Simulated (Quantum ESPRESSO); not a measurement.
# AgI under changes of volume

One of the cells (33.902 Å³/atom); the others are scaled copies at fixed shape and fractional positions:

```
CELL_PARAMETERS angstrom
0.00000 3.23650 3.23650
3.23650 0.00000 3.23650
3.23650 3.23650 0.00000
ATOMIC_POSITIONS crystal
I 0.75000 0.75000 0.75000
Ag 0.00000 0.00000 0.00000
```

Measurements of this composition are mostly on another form, of space group No. 229.

- Program: Quantum ESPRESSO 7.5
- Functional: PBEsol
- Potentials or basis: GBRV 1.5 PBEsol
- Cutoff: 762 eV
- Density cutoff: 6095 eV
- k mesh: 7 × 7 × 7
- Occupations: fermi-dirac, width 0.05 eV
- Spin: no spin polarisation

```tsv
volume (Å³/atom)	energy over the lowest point (meV/atom)	pressure (GPa)
31.868	9.76	1.9
32.546	3.12	1.0
33.224	0.00	0.2
33.902	0.10	-0.5
34.580	?	?
35.258	8.08	-1.6
35.936	15.39	-2.1
```

What does the run at 34.580 Å³/atom give?

Energy over the lowest point 2.88 meV/atom; pressure -1.1 GPa.

Worked out: A Birch-Murnaghan fit of order 3 (a polynomial in V^(-2/3)) to the other rows has its minimum at 33.55 Å³/atom with B0 = V·E''(V) = 34 GPa and B' = 5.6. It gives 2.88 meV/atom at 34.580 Å³/atom, against the run's 2.88, and -dE/dV = -1.0 GPa, against -1.1.

Energies are extrapolated to zero smearing.

Cost: 7 timed runs behind this (PBEsol single point; inputs of 2 atoms) took 33 to 40 s of wall time each (median 36 s), on 2 MPI ranks of AMD EPYC 7R43 (Zen 3). Launch command: `OMP_NUM_THREADS=1 mpirun -n 2 pw.x -nk 2 -in pw.in > pw.out`. The hosts were shared, so the times are rough.
